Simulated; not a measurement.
Input and command of a calculation (plane waves; scalar-relativistic PAW potentials unless the input names others):

```yaml
crystal:
  lattice:
    - [0.0, 2.02233491, 2.02233491]
    - [2.02233491, 0.0, 2.02233491]
    - [2.02233491, 2.02233491, 0.0]
  atoms:
    - { symbol: Ga, position: [0.0, 0.0, 0.0] }
    - { symbol: As, position: [0.75, 0.75, 0.75] }
basis:
  ecutwfc: 420
kpoints:
  mp_grid: { grid: [12, 12, 12] }
hamiltonian:
  xc: pbe
scf:
  occupations: { method: gaussian, width: 0.02 }
  max_iter: 75
output:
  forces: true
  eigenvalues: true
  stress: true
```

```bash
dft run input.yaml --threads 1 --pin off --max-ram 3072MiB --backend cpu --events-out ev --progress --plain --runs-dir out
```

Abridged log:
```
Basis set: ecut = 420 eV, 331 PW (Γ), exchange–correlation on 40×40×40 points (8 copies of the dense FFT grid, shifted against one another)
Bands: 18, of which v1, the nominal top of the filled ones, is band 14 counted from 1 (13 counted from 0)
Symmetry: 24 space group operations
k-points: 72 of 1728 (time reversal used)
SCF iter   1: F=—  HF=-8615.528273 eV  |F-HF|=—  |Δ(HF+E_count)|=         —  Δρ=2.38e-2  dr2=3.82e-2  ethr=1.77e-3  ⟨swp⟩=6.1  Hψ=7525  notcnv=0
SCF iter   2: F=—  HF=-8615.505720 eV  |F-HF|=—  |Δ(HF+E_count)|=   2.26e-2  Δρ=1.13e-2  dr2=8.13e-3  ethr=1.37e-4  ⟨swp⟩=3.3  Hψ=3299  notcnv=0  defer=6
SCF iter   3: F=—  HF=-8615.500460 eV  |F-HF|=—  |Δ(HF+E_count)|=   5.26e-3  Δρ=9.11e-4  dr2=5.33e-5  ethr=2.90e-5  ⟨swp⟩=4.5  Hψ=2913  notcnv=0  defer=6
SCF iter   4: F=—  HF=-8615.500466 eV  |F-HF|=—  |Δ(HF+E_count)|=   6.10e-6  Δρ=2.69e-4  dr2=7.72e-6  ethr=1.90e-7  ⟨swp⟩=3.5  Hψ=2916  notcnv=0  defer=6
SCF iter   5: F=—  HF=-8615.500455 eV  |F-HF|=—  |Δ(HF+E_count)|=   1.10e-5  Δρ=5.95e-5  dr2=2.14e-7  ethr=2.76e-8  ⟨swp⟩=2.0  Hψ=2299  notcnv=0  defer=6
SCF iter   6: F=—  HF=-8615.500454 eV  |F-HF|=—  |Δ(HF+E_count)|=   8.63e-7  Δρ=3.64e-5  dr2=1.62e-7  ethr=3.57e-10  ⟨swp⟩=9.4  Hψ=8717  notcnv=0
SCF iter   7: F=-8615.500454 eV  HF=-8615.500454 eV  |F-HF|=6.36e-9  |Δ(HF+E_count)|=   1.36e-7  Δρ=4.73e-6  dr2=1.77e-9  ethr=3.57e-10  ⟨swp⟩=4.5  Hψ=6554  notcnv=0
SCF 1 converged in 7 iterations: F = -8615.500454 eV  dr2 = 1.77e-9
SCF converged after 7 iterations
Free energy (F): -8615.500454 eV
Harris-Foulkes:  -8615.500454 eV  (|F-HF|=6.36e-9)
Internal energy: -8615.500319 eV  (E = F + TS)
E sigma→0 (E₀):  -8615.500386 eV
Entropy (-TS):   -0.000135 eV (-0.067 meV/atom)
Fermi energy:    31.062294 eV
--- Forces (eV/Å), atoms counted from 1 ---
  atom   1  Ga     0.00000000     0.00000000     0.00000000
  atom   2  As     0.00000000     0.00000000     0.00000000
--- Stress (GPa, compression-positive) ---
      638.072370       0.000000       0.000000
        0.000000     638.072370       0.000000
        0.000000       0.000000     638.072370
  P = ⅓ Tr σ = 638.0724 GPa (6380.724 kbar)
```

The run was meant for a cell not far from equilibrium. What should be changed?

The fault is a lattice far too small (lattice vectors times 0.700). Setting it back cures it. The run converged all the same, with an energy at zero smearing 12.2 eV/atom above the reference's, pressure 638.07 GPa, largest force 0.000 eV/Å, no gap on the mesh, so convergence alone doesn't show that an input is right. A reference run of the cell with lattice vectors 0.0000 2.8890 2.8890; 2.8890 0.0000 2.8890; 2.8890 2.8890 0.0000 Å and the atoms in their places converged, and the end of its own relaxation has pressure -0.99 GPa, largest force 0.000 eV/Å, gap on the mesh 0.04 eV (its cell was held, or driven to that pressure on purpose).

The run took 3 s on 1 thread of Intel(R) Xeon(R) Platinum 8259CL CPU @ 2.50GHz (Skylake/Cascade Lake), on a shared host, peak memory 0.36 GiB.